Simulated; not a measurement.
## Mn3Si: the effect of functional

The system is Mn3Si.

```xyz
4
Lattice="0.0000 2.8223 2.8223 2.8223 0.0000 2.8223 2.8223 2.8223 0.0000" Properties=species:S:1:pos:R:3 pbc="T T T"
Mn    4.2335    4.2335    4.2335
Mn    1.4112    1.4112    1.4112
Mn    2.8223    2.8223    2.8223
Si    0.0000    0.0000    0.0000
```

The cell isn't the ideal one: volume scaled by 0.96.

Alike in all runs:

| Property | Result |
| --- | --- |
| Program | unnamed code |
| Task | single point |
| Potentials or basis | all-electron LAPW, scalar-relativistic |
| Cutoff | 291 eV (chosen from the basis error) |
| Basis error allowed | 0.002 eV/atom |
| k mesh | 8 × 8 × 8 |
| Occupations | fermi-dirac, width 0.05 eV |
| Spin | collinear spin, ferromagnetic start |
| Starting moments | [4.0, 4.0, 4.0, 0.0] μB |

```tsv
functional	pressure (GPa)	moment (μB)
LDA	?	?
PBEsol	-8.8	1.02
r2SCAN	0.2	1.00
```

Problem. What does the run with functional LDA give?

Solution. Pressure -17.1 GPa; moment 1.11 μB.

Caveats: the starting moments weren't kept.

Run times: 3 timed runs behind this (inputs of 4 atoms) took 6.5 to 68 s of wall time each, on 4 threads of AMD EPYC 9R45 (Zen 5) or Intel Xeon Platinum 8488C (Sapphire Rapids). The hosts were shared, so the times are rough. The program was a development build.
